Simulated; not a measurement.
Tl₂S — field gradients at the nuclei

The cell is an entry of the Crystallography Open Database (COD; perhaps a calculated or model structure) whose atoms were relaxed with r2SCAN, the cell held.

```
Tl S
1.0
     4.05000    0.00000    0.00000
    -2.02500    3.50740    0.00000
     0.00000    0.00000    6.06333
Tl S
2 1
Direct
  0.33333 0.66667 0.72255
  0.66667 0.33333 0.27745
  0.00000 0.00000 0.00000
```

Atom numbers follow the list; atoms alike are taken as one site, whose name carries the number of the first.

Method: Kohn–Sham DFT, r2SCAN, plane waves and PAW, scalar-relativistic, 500 eV cutoff, Γ-centred 9×9×6 k-points, Fermi–Dirac smearing 0.05 eV.

V_zz is the principal component of the electric field gradient with the largest magnitude, η = (V_xx − V_yy)/V_zz and C_Q = eQV_zz/h.

³³S: I = 3/2, Q = -69.40 mb. Quadrupole moments are those of Pyykkö's year-2017 table.

```tsv
site	atoms (order as listed)	first shell	V_zz (10²¹ V/m²)	η	C_Q (MHz)
Tl	1, 2	3 S at 2.88 Å	-10.78	0.00	–
S	3	6 Tl at 2.88 Å	-0.75	0.00	1.27
```

An axis of threefold or higher order runs through Tl and S, so V_zz lies along it and η is zero.

Tl has no stable isotope with a ground-state quadrupole moment in the table, so no C_Q is given.

With no gap above 0.1 eV, as in a metal, the gradients can converge slowly in k. Spin–orbit coupling is left out, which by the program's warning shifts gradients at and beside heavy atoms such as Tl by some per cent, and by up to a factor of two.

The relaxation (4 steps) took 59 s of wall time (60 s of CPU time) and 0.66 GiB at its peak, on 1 thread of Arm Neoverse V1 (aarch64; 8 cores open to the job, memory cap 3.0 GiB, no GPU), a shared host with a load of 0.3 a core.
